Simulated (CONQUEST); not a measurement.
Crystal: Re2C.

```
Re C
1.0
     2.85577    0.00000    0.00000
     0.00000    4.94635    0.00000
     0.00000    0.00000    9.86286
Re C
8 4
Direct
  0.00000 0.66667 0.10835
  0.50000 0.16667 0.10835
  0.00000 0.33333 0.60835
  0.50000 0.83333 0.60835
  0.00000 0.33333 0.89165
  0.50000 0.83333 0.89165
  0.00000 0.66667 0.39165
  0.50000 0.16667 0.39165
  0.00000 0.33333 0.25000
  0.50000 0.83333 0.25000
  0.00000 0.66667 0.75000
  0.50000 0.16667 0.75000
```

The cell is a database's computed one.

Base run:

| Item | Value |
| --- | --- |
| Program | CONQUEST 1.3 |
| Functional | PBE |
| Potentials or basis | PseudoDojo NC PBE, DZP, grid cutoff 120 Ha |
| k mesh | 9 × 6 × 3 |
| Occupations | fermi-dirac, width 0.05 eV |
| Spin | no spin polarisation |

Its results: band gap on the k mesh none (metal or under the smearing width); pressure 8.6 GPa; largest force 0.083 eV/Å.

The run is repeated on the same cell with these changes: functional from PBE to PBEsol; potentials or basis from PseudoDojo NC PBE, DZP, grid cutoff 120 Ha to PseudoDojo NC PBEsol, DZP, grid cutoff 120 Ha. What comes out?

Band gap on the k mesh none (metal or under the smearing width); pressure -1.1 GPa; largest force 0.083 eV/Å.

Caveats: the box holds several primitive cells, so bands are folded and the points are those of the box's own zone; the basis of atomic orbitals isn't converged, which shifts pressures, moduli and gaps.

Wall-clock times: PBEsol single point, 4.5 min on one thread of Intel Xeon 6975P-C (Granite Rapids); PBE single point, 5.2 min on one thread of Intel Xeon Platinum 8488C (Sapphire Rapids). Launch command: `OMP_NUM_THREADS=1 Conquest`. The times give a sense of scale, and aren't a controlled comparison. The hosts were shared with other jobs, which can slow a run.
